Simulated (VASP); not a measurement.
# FeSi2 (Linzhiite) (P4/mmm) in VASP: further runs

Aim: see how the results for FeSi2 (Linzhiite) move with the level of theory and the settings. Levels: PBE+D3(BJ), LDA. Tasks: relaxation of cell and atoms.

Everything below comes from runs of VASP 6.6.1. Logs are shortened: lines on timing, memory, paths and dates and some standing lists are left out, and cuts for length are marked.

### 1 The crystal as given

Symmetry: P4/mmm, No. 123, tetragonal system. Conventional cell: a = 2.671 Å, b = 2.671 Å, c = 5.101 Å, α = 90.00°, β = 90.00°, γ = 90.00°. Fe (site symmetry 4/mmm) is surrounded by 8 Si at 2.35 Å and 4 Fe at 2.67 Å. Around Si (site symmetry 4mm) lie 1 Si at 2.31 Å and 4 Fe at 2.35 Å.

### 2 Relaxation of cell and atoms, PBE+D3(BJ)

INCAR

```
SYSTEM = FeSi2
PREC = Accurate ; ENCUT = 600
EDIFF = 1E-7 ; ISMEAR = 1
SIGMA = 0.1 ; LREAL = .False.
LASPH = .True. ; NELM = 80
ALGO = Normal ; ISIF = 3
LWAVE = .False. ; LCHARG = .False.
GGA = PE ; IVDW = 12
IBRION = 2 ; NSW = 90
EDIFFG = -0.005
```

KPOINTS

```
Automatic mesh
0
Gamma
  14 14 8
  0 0 0
```

POSCAR

```
FeSi2                                   
1.0
    2.6708331887      0.0000000000     -0.0000000000
    0.0000000000      2.6708331887      0.0000000000
    0.0000000000      0.0000000000      5.1009098067
  Fe              Si            
     1     2
Direct
     0.0000000000000000    0.0000000000000000    0.0000000000000000
     0.5000000000000000    0.5000000000000000    0.2734735446865891
     0.5000000000000000    0.5000000000000000    0.7265264553134106
```

Potentials or basis: VASP PAW PBE potentials, release 64 (Fe, Si).

On the command line:

```bash
$ cat potpaw_PBE.64/Fe/POTCAR potpaw_PBE.64/Si/POTCAR > POTCAR
$ mpirun -np 1 vasp_std > vasp.out
```

OUTCAR:

```text
SYSTEM = FeSi2
   PREC = Accurate
   ENCUT = 600
   EDIFF = 1E-7
   ISMEAR = 1
   LREAL = .False.
   LASPH = .True.
   NELM = 80
   ISIF = 3
   GGA = PE
   IVDW = 12
   IBRION = 2
   NSW = 90
   EDIFFG = -0.005
 IVDW          = 12

 ion  position               nearest neighbor table
   1  0.000  0.000  0.000-   2 2.35   3 2.35   2 2.35   3 2.35   2 2.35   3 2.35   2 2.35   3 2.35

   2  0.500  0.500  0.273-   3 2.31   1 2.35   1 2.35   1 2.35   1 2.35   3 2.79
   3  0.500  0.500  0.727-   2 2.31   1 2.35   1 2.35   1 2.35   1 2.35   2 2.79

  LATTYP: Found a simple tetragonal cell.
 ALAT       =     2.6708331887
 C/A-ratio  =     1.9098571293

  Lattice vectors:

 A1 = (   2.6708331887,   0.0000000000,   0.0000000000)
 A2 = (   0.0000000000,   2.6708331887,   0.0000000000)
 A3 = (   0.0000000000,   0.0000000000,   5.1009098067)

Analysis of symmetry for initial positions (statically):
=====================================================================
 Subroutine PRICEL returns:
 Original cell was already a primitive cell.

 Routine SETGRP: Setting up the symmetry group for a
 simple tetragonal supercell.

 Subroutine GETGRP returns: Found 16 space group operations
 (whereof 16 operations were pure point group operations)
 out of a pool of 16 trial point group operations.

The static configuration has the point symmetry D_4h.

Analysis of symmetry for dynamics (positions and initial velocities):
=====================================================================
 Subroutine PRICEL returns:
 Original cell was already a primitive cell.

 Routine SETGRP: Setting up the symmetry group for a
 simple tetragonal supercell.

 Subroutine GETGRP returns: Found 16 space group operations
 (whereof 16 operations were pure point group operations)
 out of a pool of 16 trial point group operations.

The dynamic configuration has the point symmetry D_4h.

 Subroutine INISYM returns: Found 16 space group operations
 (whereof 16 operations are pure point group operations),
 and found     1 'primitive' translations

----------------------------------------------------------------------------------------

                                     Primitive cell

  volume of cell :      36.3866

  direct lattice vectors                    reciprocal lattice vectors
     2.670833189  0.000000000  0.000000000     0.374414997  0.000000000  0.000000000
     0.000000000  2.670833189  0.000000000     0.000000000  0.374414997  0.000000000
     0.000000000  0.000000000  5.100909807     0.000000000  0.000000000  0.196043458

  length of vectors
     2.670833189  2.670833189  5.100909807     0.374414997  0.374414997  0.196043458

  position of ions in fractional coordinates (direct lattice)
     0.000000000  0.000000000  0.000000000
     0.500000000  0.500000000  0.273473545
     0.500000000  0.500000000  0.726526455

  ion indices of the primitive-cell ions
   primitive index   ion index
                 1           1
                 2           2
                 3           3

----------------------------------------------------------------------------------------

 KPOINTS: Automatic mesh

Automatic generation of k-mesh.
 Grid dimensions read from file:
 generate k-points for:   14   14    8

 Generating k-lattice:

  Cartesian coordinates                     Fractional coordinates (reciprocal lattice)
     0.026743928  0.000000000  0.000000000     0.071428571  0.000000000  0.000000000
     0.000000000  0.026743928  0.000000000     0.000000000  0.071428571  0.000000000
     0.000000000  0.000000000  0.024505432     0.000000000  0.000000000  0.125000000

  Length of vectors
     0.026743928  0.026743928  0.024505432

  Shift w.r.t. Gamma in fractional coordinates (k-lattice)
     0.000000000  0.000000000  0.000000000

 Subroutine IBZKPT returns following result:
 ===========================================

 Found    180 irreducible k-points:

 Following reciprocal coordinates:
            Coordinates               Weight
  0.000000  0.000000  0.000000      1.000000
  0.071429  0.000000  0.000000      4.000000
  0.142857  0.000000  0.000000      4.000000
  0.214286  0.000000  0.000000      4.000000
  0.285714  0.000000  0.000000      4.000000
  0.357143  0.000000  0.000000      4.000000
[... 16 lines left out ...]
  0.285714  0.214286  0.000000      8.000000
  0.357143  0.214286  0.000000      8.000000
 [... further k-points ...]
   k-points           NKPTS =    180   k-points in BZ     NKDIM =    180   number of bands    NBANDS=     12
   number of dos      NEDOS =    301   number of ions     NIONS =      3
   total plane-waves  NPLWV =  24192
   dimension x,y,z NGX =    24 NGY =   24 NGZ =   42
   dimension x,y,z NGXF=    48 NGYF=   48 NGZF=   84
   ions per type =               1   2
   NGX,Y,Z   is equivalent  to a cutoff of  14.94, 14.94, 13.69 a.u.
   NGXF,Y,Z  is equivalent  to a cutoff of  29.88, 29.88, 27.38 a.u.
 SYSTEM =  FeSi2
   PREC   = accura    normal or accurate (medium, high low for compatibility)
   ISTART =      0    job   : 0-new  1-cont  2-samecut
   ICHARG =      2    charge: 1-file 2-atom 10-const
   ISPIN  =      1    spin polarized calculation?
   LNONCOLLINEAR =      F non collinear calculations
   LSORBIT =      F    spin-orbit coupling
   LASPH  =      T    aspherical Exc in radial PAW
   ENCUT  =  600.0 eV  44.10 Ry    6.64 a.u.   5.33  5.33 10.19*2*pi/ulx,y,z
   NELM   =     80;   NELMIN=  2; NELMDL= -5     # of ELM steps
   EDIFF  = 0.1E-06   stopping-criterion for ELM
   LREAL  =      F    real-space projection
   EDIFFG = -.5E-02   stopping-criterion for IOM
   NSW    =     90    number of steps for IOM
   IBRION =      2    ionic relax: 0-MD 1-quasi-New 2-CG
   NFREE  =      1    steps in history (QN), initial steepest desc. (CG)
   ISIF   =      3    stress and relaxation
   ISYM   =      2    0-nonsym 1-usesym 2-fastsym
   POTIM  = 0.5000    time-step for ionic-motion
   TEBEG  =    0.0;   TEEND  =   0.0 temperature during run
   PSTRESS=    0.0 pullay stress
   NELECT =      16.0000    total number of electrons
   NUPDOWN=      -1.0000    fix difference up-down
   EMIN   =  10.00;   EMAX   =-10.00  energy-range for DOS
   EFERMI =   0.00;   METHOD = LEGACY
   ISMEAR =     1;   SIGMA  =   0.10  broadening in eV -4-tet -1-fermi 0-gaus
   EFERMI_NEDOS =   21; number of points for ismear=-14 and -15
   IALGO  =     38    algorithm
   IMIX   =      4    mixing-type and parameters
     AMIX     =   0.40;   BMIX     =  1.00
     AMIX_MAG =   1.60;   BMIX_MAG =  1.00
  volume/ion in A,a.u.               =      12.13        81.85
  Fermi-wavevector in a.u.,A,eV,Ry     =   1.244900  2.352520 21.085980  1.549776
  Thomas-Fermi vector in A             =   2.379146
   LORBIT       =      0    0 simple, 1 ext, 2 COOP (PROOUT), +10 PAW based schemes
   GGA     = PE    functional components
   LHFCALC =     F    Hartree Fock is set to
   AEXX    =    0.0000 exact exchange contribution
   IVDW    =    12    specifies the selected vdW correction
   LEPSILON=     F    determine dielectric tensor
   LRPA    =     F    only Hartree local field effects (RPA)
 conjugate gradient relaxation of ions
 non-spin polarized calculation
 Methfessel and Paxton  Order N= 1 SIGMA  =   0.10
  energy-cutoff  :      600.00
  volume of cell :       36.39
 maximum number of plane-waves:      1240
 NGX is ok and might be reduce to    24
   NGX = 11   NGY = 11   NGZ = 21

 number of electron      15.9999998 magnetization

 Free energy of the ion-electron system (eV)
  ---------------------------------------------------
  ext. energy  EPLUGINS =         0.00000000
  ---------------------------------------------------
  free energy    TOTEN  =       -20.22948929 eV

  energy without entropy =      -20.22954825  energy(sigma->0) =      -20.22950894

 E-fermi :  10.2354     XC(G=0): -12.0616

 val. band max:       10.2124544231   @ k =   0.5000   0.2857   0.0000
 cond. band min:      10.2445320059   @ k =   0.4286   0.2143   0.0000
 fundamental gap:      0.0320775828
 Fermi energy:        10.2353917189

 k-point     1 :       0.0000    0.0000    0.0000
  band No.  band energies     occupation
      1      -3.8702      2.00000
      2       0.9549      2.00000
      3       2.1400      2.00000
      4       6.6378      2.00000
      5       8.5110      2.00000
      6       8.7059      2.00000
      7       8.7059      2.00000
      8       9.5786      2.00000
      9      14.8609      0.00000
     10      14.8609      0.00000
     11      16.8020      0.00000
     12      17.3195      0.00000

 k-point     2 :       0.0714    0.0000    0.0000
  band No.  band energies     occupation
      1      -3.7653      2.00000
      2       1.0286      2.00000
      3       2.2410      2.00000
      4       6.6366      2.00000
      5       8.5060      2.00000
      6       8.6122      2.00000
      7       8.7255      2.00000
      8       9.4852      2.00000
      9      13.7408      0.00000
     10      15.0050      0.00000
     11      16.9239      0.00000
     12      17.5158      0.00000

 k-point     3 :       0.1429    0.0000    0.0000
  band No.  band energies     occupation
      1      -3.4526      2.00000
      2       1.2459      2.00000
      3       2.5400      2.00000
      4       6.5824      2.00000
      5       8.3493      2.00000
      6       8.4555      2.00000
      7       8.7810      2.00000
      8       9.2418      2.00000
      9      12.0880     -0.00000
     10      15.4077      0.00000
     11      16.0757      0.00000
     12      17.3005      0.00000
[... 286 lines left out ...]
 k-point    23 :       0.2857    0.2143    0.0000
  band No.  band energies     occupation
      1      -1.3637      2.00000
      2       2.6953      2.00000
      3       4.2760      2.00000
      4       6.0879      2.00000
      5       6.9576      2.00000
      6       7.5325      2.00000
      7       8.4905      2.00000
      8       9.4238      2.00000
      9      10.3102      0.04886
     10      12.5040      0.00000
     11      13.9660      0.00000
     12      15.8121      0.00000

 k-point    24 :       0.3571    0.2143    0.0000
  band No.  band energies     occupation
      1      -0.5392      2.00000
      2       3.2068      2.00000
      3       4.6050      2.00000
      4       5.1686      2.00000
      5       6.5495      2.00000
      6       7.8521      2.00000
      7       8.1849      2.00000
      8       9.6742      2.00000
      9      10.1997      1.56391
     10      12.8275      0.00000
     11      12.9144      0.00000
     12      14.3228      0.00000

 [... further k-points ...]

------------------------ aborting loop because EDIFF is reached ----------------------------------------

 Edisp (eV)   -1.35177

 E8    (eV) :    -0.5703

  FORCE on cell =-STRESS in cart. coord.  units (eV):
  Direction    XX          YY          ZZ          XY          YZ          ZX
  --------------------------------------------------------------------------------------
  -------------------------------------------------------------------------------------
  Total      -0.00400    -0.00400    -0.00466     0.00000     0.00000     0.00000
  in kB      -0.17630    -0.17630    -0.20507     0.00000     0.00000     0.00000
  external pressure =       -0.19 kB  Pullay stress =        0.00 kB

 VOLUME and BASIS-vectors are now :
 -----------------------------------------------------------------------------
  energy-cutoff  :      600.00
  volume of cell :       36.39
      direct lattice vectors                 reciprocal lattice vectors
     2.670833189  0.000000000  0.000000000     0.374414997  0.000000000  0.000000000
     0.000000000  2.670833189  0.000000000     0.000000000  0.374414997  0.000000000
     0.000000000  0.000000000  5.100909807     0.000000000  0.000000000  0.196043458

 POSITION                                       TOTAL-FORCE (eV/Angst)
 -----------------------------------------------------------------------------------
      0.00000      0.00000      0.00000         0.000000      0.000000      0.000000
      1.33542      1.33542      1.39496         0.000000      0.000000      0.001846
      1.33542      1.33542      3.70595        -0.000000     -0.000000     -0.001846
 -----------------------------------------------------------------------------------
    total drift:                               -0.000000     -0.000000      0.000000

  FREE ENERGIE OF THE ION-ELECTRON SYSTEM (eV)
  ---------------------------------------------------
  free  energy   TOTEN  =       -21.5812597414 eV

  energy  without entropy=      -21.5813186979  energy(sigma->0) =      -21.58127939

 reached required accuracy - stopping structural energy minimisation
```

Wall time 42 s (1 thread of Intel Xeon Platinum 8488C (Sapphire Rapids), shared host); peak memory 0.25 GiB.

What came out:

| Property | Result |
| --- | --- |
| Free energy | -21.5813 eV |
| Pressure after relaxing | 0.0 GPa |
| Band gap on the k mesh | none (metal or under the smearing width) |
| Dispersion energy per atom | -0.451 eV |

Final structure:
```
CELL_PARAMETERS angstrom
2.67083 0.00000 0.00000
0.00000 2.67083 0.00000
0.00000 0.00000 5.10091
ATOMIC_POSITIONS crystal
Fe 0.00000 0.00000 0.00000
Si 0.50000 0.50000 0.27347
Si 0.50000 0.50000 0.72653
```

Caveat: the relaxation stopped at its first step, so nothing moved; pairwise dispersion overbinds metals, which lowers pressure and volume.

### 3 Relaxation of cell and atoms, LDA

This run uses another cell than the first one, of 12.31 Å³/atom, 1.015 times its volume.

INCAR

```
PREC     = Accurate       # precision mode
ENCUT    = 600            # plane-wave cutoff, eV
EDIFF    = 1E-6           # SCF threshold, eV
ISMEAR   = 1              # smearing method
SIGMA    = 0.1            # smearing width, eV
LREAL    = F              # projectors in reciprocal space
LASPH    = T              # aspherical terms in the spheres
NELM     = 80             # most SCF steps
ALGO     = Normal         # electronic algorithm
ISIF     = 3              # what is computed and relaxed
LWAVE    = F              # write WAVECAR
LCHARG   = F              # write CHGCAR
IBRION   = 2              # ionic algorithm
NSW      = 90             # ionic steps
EDIFFG   = -0.01          # ionic threshold
KPAR     = 2
```

KPOINTS

```
regular mesh
0
Gamma
  14 14 8
```

POSCAR

```
FeSi2
1.0
    2.6840000000      0.0000000000      0.0000000000
    0.0000000000      2.6840000000      0.0000000000
    0.0000000000      0.0000000000      5.1280000000
Fe Si
1 2
Direct
    0.0000000000      0.0000000000      0.0000000000
    0.5000000000      0.5000000000      0.2700000000
    0.5000000000      0.5000000000      0.7300000000
```

Potentials or basis: VASP PAW LDA potentials, release 64 (Fe, Si).

On the command line:

```bash
$ cat potpaw_LDA.64/Fe/POTCAR potpaw_LDA.64/Si/POTCAR > POTCAR
$ mpirun -np 2 vasp_std > vasp.out
```

Run time: 74 s. Hardware: 2 MPI ranks of Intel Xeon 6975P-C (Granite Rapids), shared host; peak memory 0.22 GiB.

Results (log left out):

```yaml
Free_energy: -22.8619 eV
Relaxed_volume: 11.97 Å³/atom
Relaxed_cell: a = 2.661 Å, b = 2.661 Å, c = 5.072 Å, α = 90.00°, β = 90.00°, γ = 90.00°
Space_group_after_relaxing_to_0.05_Å: P4/mmm (No. 123)
Energy_gained_by_relaxing: 6.5 meV/atom
Ionic_steps: 7
Pressure_after_relaxing: -0.1 GPa
Band_gap_on_the_k_mesh: none (metal or under the smearing width)
```

The path:
| step | energy change (eV) | largest force (eV/Å) | pressure (GPa) | volume (Å³) |
| --- | --- | --- | --- | --- |
| 1 | 0.0000 | 0.1184 | -5.45 | 36.94 |
| 2 | 0.0101 | 0.1967 | 7.76 | 34.75 |
| 3 | -0.0187 | 0.1634 | 0.04 | 35.94 |
| 4 | -0.0187 | 0.1638 | 0.16 | 35.92 |
| 5 | -0.0193 | 0.0748 | 0.03 | 35.90 |
| 6 | -0.0195 | 0.0000 | 0.03 | 35.91 |
| 7 | -0.0195 | 0.0001 | -0.11 | 35.92 |

Final structure:
```
CELL_PARAMETERS angstrom
2.66111 0.00000 0.00000
0.00000 2.66111 0.00000
0.00000 0.00000 5.07200
ATOMIC_POSITIONS crystal
Fe 0.00000 0.00000 0.00000
Si 0.50000 0.50000 0.27154
Si 0.50000 0.50000 0.72846
```

Levels at points of the mesh, in eV from the Fermi level:
```csv
k point,band 4,band 5,band 6,band 7,band 8,band 9,band 10,band 11,band 12
"(0.00, 0.00, 0.00)",-3.73,-1.72,-1.56,-1.56,-0.63,4.66,4.66,6.68,7.23
"(0.50, 0.00, 0.00)",-4.49,-3.82,-3.30,-2.13,-1.13,0.10,1.57,2.37,8.01
"(0.50, 0.50, 0.00)",-4.48,-4.48,-3.27,-2.32,0.16,0.63,2.66,3.03,3.03
"(0.00, 0.00, 0.50)",-3.71,-2.35,-1.60,-1.60,-0.63,2.62,5.84,5.84,6.42
"(0.50, 0.00, 0.50)",-6.34,-3.24,-2.53,-2.12,-1.15,0.61,2.46,5.00,5.04
"(0.50, 0.50, 0.50)",-4.51,-3.28,-3.28,-1.85,0.16,0.39,0.39,1.17,3.03
```

Spin polarisation is off, so any magnetic state and its effect on volume and gap are missing. Zero-point motion and thermal expansion aren't in these numbers.
